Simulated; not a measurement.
## SiO2 (P3_221), a vibration from a frozen displacement

Computed with an electronic-structure code, DFT PBE+D3(BJ), scalar-relativistic, plane waves, PAW. Cutoff 420 eV, Γ-centred 6×6×4 k-points, Gaussian smearing of 0.05 eV. No spin polarisation. Energies are free energies at this smearing, counted from the undisturbed cell; pressure is positive in compression.

Zero of the scan (relaxed at this level):

```
CELL_PARAMETERS angstrom
4.91528 0.00000 0.00000
-2.45764 4.25676 0.00000
0.00000 0.00000 5.42209
ATOMIC_POSITIONS crystal
Si 0.46612 0.00000 0.66667
Si 0.00000 0.46612 0.33333
Si 0.53388 0.53388 0.00000
O 0.27398 0.41015 0.22023
O 0.58985 0.86384 0.88690
O 0.13616 0.72602 0.55356
O 0.41015 0.27398 0.77977
O 0.86384 0.58985 0.11310
O 0.72602 0.13616 0.44644
```

Every Si atom is moved by x along the Cartesian unit vector (0.000, 0.000, 1.000); the cell and all other atoms stay fixed. The cell's volume is 113.45 Å³; the moved atoms weigh 84.255 u together and the others 95.994 u. Some rows repeat others by symmetry and weren't run.

| x (Å) | ΔE (meV/cell) | total force on the moved atoms along the move (eV/Å) | pressure (GPa) |
| --- | --- | --- | --- |
| -0.3000 | 4544.89 | 30.9399 | 15.7761 |
| -0.2625 | 3461.76 | 26.8380 | 12.1345 |
| -0.2250 | 2531.12 | 22.8084 | 8.9466 |
| -0.1875 | 1750.14 | 18.8562 | 6.2275 |
| -0.1500 | 1115.95 | 14.9793 | 3.9894 |
| -0.1125 | 625.85 | 11.1696 | 2.2411 |
| -0.0750 | 277.54 | 7.4142 | 0.9886 |
| -0.0375 | 69.29 | 3.6972 | 0.2357 |
| 0.0000 | 0.00 | 0.0000 | -0.0155 |
| 0.0375 | 69.29 | -3.6972 | 0.2357 |
| 0.0750 | 277.54 | -7.4142 | 0.9886 |
| 0.1125 | 625.85 | -11.1696 | 2.2411 |
| 0.1500 | 1115.95 | -14.9793 | 3.9894 |
| 0.1875 | 1750.14 | -18.8562 | 6.2275 |
| 0.2250 | 2531.12 | -22.8084 | 8.9466 |
| 0.2625 | 3461.76 | -26.8380 | 12.1345 |
| 0.3000 | 4544.89 | -30.9399 | 15.7761 |

What frequency belongs to this motion?

The force constant is k = −dF/dx = 98.592 eV/Å², from the parabola through x = -0.0375, 0 and 0.0375. In every cell the moved atoms swing against the rest, so the mass is μ = m₁m₂/(m₁ + m₂) = 44.871 u, and ν̃ = 521.5 cm⁻¹ × √(|k|/μ) = 773 cm⁻¹. The pattern needn't be a normal mode: ν̃² is then a weighted mean of the squared nonzero frequencies at the zone centre of this cell, taken without macroscopic field, so it lies between the lowest and the highest of them.

How far does the harmonic law reach?

At x = -0.300 Å, kx²/2 = 4436.64 meV against the computed 4544.89 meV (+2.4 %): the well is still close to harmonic there.

The pressure changes with x². What does that say about the frequency under compression?

With E = k(V)x²/2, k ∝ V^(−2γ) and x scaling with the cell as V^(1/3), P − P0 = −∂E/∂V = (2γ − 2/3) ΔE/V. At x = 0.0750 Å, V(P − P0) = 113.45 × 1.00412 / 160.2 eV = 711.00 meV and ΔE = 277.54 meV, so γ = 1/3 + V(P − P0)/(2ΔE) = 1.61. This is the Grüneisen parameter of the motion under uniform scaling of the cell: shrinking the cell evenly by 1 % in volume raises the frequency by about 1.61 %.

Cost: 9 of the runs behind this (PBE+D3(BJ) single point; inputs of 9 atoms) needed 2.5 to 4.1 s of wall time each (median 3 s), on 2 threads of Intel Xeon 6975P-C (Granite Rapids) or Intel Xeon Platinum 8488C (Sapphire Rapids). Launch command: `dft run input.yaml --threads 2 --pin off --max-ram 5120MiB --backend cpu --events-out ev --progress --plain --runs-dir out`. The hosts were shared, and the program was a development build.
